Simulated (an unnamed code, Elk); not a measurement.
## How settings move the results for Au

```yaml
crystal:
  lattice:
    - [2.90000, 0.00000, 0.00000]
    - [-1.45000, 2.51147, 0.00000]
    - [0.00000, 0.00000, 4.88000]
  atoms:
    - { symbol: Au, position: [0.33333, 0.66667, 0.75000] }
    - { symbol: Au, position: [0.66667, 0.33333, 0.25000] }
```

Atoms are numbered in the order listed.

The cell is COD entry 1545302, as deposited and not checked against the literature; nothing was relaxed.

No spin–orbit coupling, which matters for the heavy atoms here.

Sphere radii of the base run: Au 2.53 bohr.

The calculation used DFT, PBE, all-electron APW+lo, Dirac cores, scalar-relativistic bands in Elk 11.2.3 with local patches.

Sampling and basis: a Γ-centred 11×11×6 k mesh, Fermi–Dirac smearing of 0.0816 eV, R·Kmax = 8 on the mean sphere radius, lmax = 10, no spin polarisation; the unnamed code's LAPW agrees with Elk's plain run of this crystal in finding no gap (where the two part, Elk's levels and gaps are left out). One setting is then changed at a time.

```csv
relativity and nucleus,free energy less the base's (meV/atom),Au1 1s below the Fermi level (eV),charge in the sphere of Au1 (e),loops,basis size at Γ
as above (base),0.0,80655.37,77.483,18,211
speed of light scaled by 2,25088275,74705.31,77.518,18,211
speed of light scaled by 5,30993107,?,77.530,18,211
speed of light scaled by 1.5,?,76081.49,77.508,18,211
```

**Question.** Give the missing entry: row "speed of light scaled by 1.5", column "free energy less the base's (meV/atom)".

**Answer.** 19241861.

**Question.** Fill in "Au1 1s below the Fermi level (eV)" for the row "speed of light scaled by 5".

**Answer.** 73322.57.

Wall-clock with 2 atoms in the input: unnamed code, 69 s, on one thread of Arm Neoverse N1 (where recorded). Some hosts were shared with other jobs. The unnamed code was a development build.
